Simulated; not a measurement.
In: the effect of functional

Crystal: In.

```
CELL_PARAMETERS angstrom
3.31310 0.00000 0.00000
-1.65655 2.86923 0.00000
0.00000 0.00000 5.47217
ATOMIC_POSITIONS crystal
In 0.66667 0.33333 0.75000
In 0.33333 0.66667 0.25000
```

This isn't the form of In at room conditions, which is tetragonal.

The cell isn't the ideal one: volume scaled by 0.98.

Alike in all runs:

```yaml
Program: an electronic-structure code
Task: single point
Potentials_or_basis: all-electron LAPW, scalar-relativistic
Basis_error_allowed: 0.001 eV/atom
k_mesh: 9 × 9 × 5
Occupations: fermi-dirac, width 0.05 eV
Spin: no spin polarisation
```

Task: One run gave: pressure -0.6 GPa. Which functional did it use?
A. LDA
B. PBEsol
C. r2SCAN

Result: B.

```tsv
functional	cutoff	pressure (GPa)
LDA	171 eV (chosen from the basis error)	-2.2
PBEsol	171 eV (chosen from the basis error)	-0.6
r2SCAN	170 eV (chosen from the basis error)	0.6
```

Wall time of the runs with 2 atoms in the input: PBEsol single point, 7.1 s; LDA single point, 9.8 s; r2SCAN single point, 11 s. They ran on one thread of Intel Xeon at 2.7 GHz. This isn't a like-for-like benchmark. The hosts were shared, so the times are rough. The program was a development build.
